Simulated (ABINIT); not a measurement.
Crystal: PIr2.

```
CELL_PARAMETERS angstrom
0.00000 2.76750 2.76750
2.76750 0.00000 2.76750
2.76750 2.76750 0.00000
ATOMIC_POSITIONS crystal
Ir 0.75000 0.75000 0.75000
Ir 0.25000 0.25000 0.25000
P 0.00000 0.00000 0.00000
```

Base run:

```yaml
Program: ABINIT 10.8.3 (patched build)
Functional: WC
Potentials_or_basis: JTH PAW PBE v2.0
Cutoff: 544 eV
k_mesh: 8 × 8 × 8
Occupations: fermi-dirac, width 0.05 eV
Spin: no spin polarisation
```

Its results: band gap on the k mesh none (metal or under the smearing width); pressure 2.4 GPa.

Q: After a change of settings the same cell gave: band gap on the k mesh none (metal or under the smearing width); pressure 0.6 GPa. Which change was it?
A. functional from WC to PW91
B. functional from WC to LDA; potentials or basis from JTH PAW PBE v2.0 to JTH PAW LDA v2.0
C. functional from WC to PBEsol; k mesh from 8 × 8 × 8 to 6 × 6 × 6
D. functional from WC to revPBE

A: C.

Caveats: the PAW data sets were made with another functional, which shifts forces and pressure a little; spin-orbit coupling is left out, which moves the levels of the heavy elements (some runs).

Runs at the PBE level aren't shown here.

Wall time of the runs with 3 atoms in the input: PBEsol single point, 29 s; revPBE band structure, 1.9 min; LDA band structure, 2.1 min; PW91 band structure, 2.3 min; WC band structure, 2.6 min. They ran on one thread of Arm Neoverse V1. The times give a sense of scale, and aren't a controlled comparison. The hosts were shared, so the times are rough.
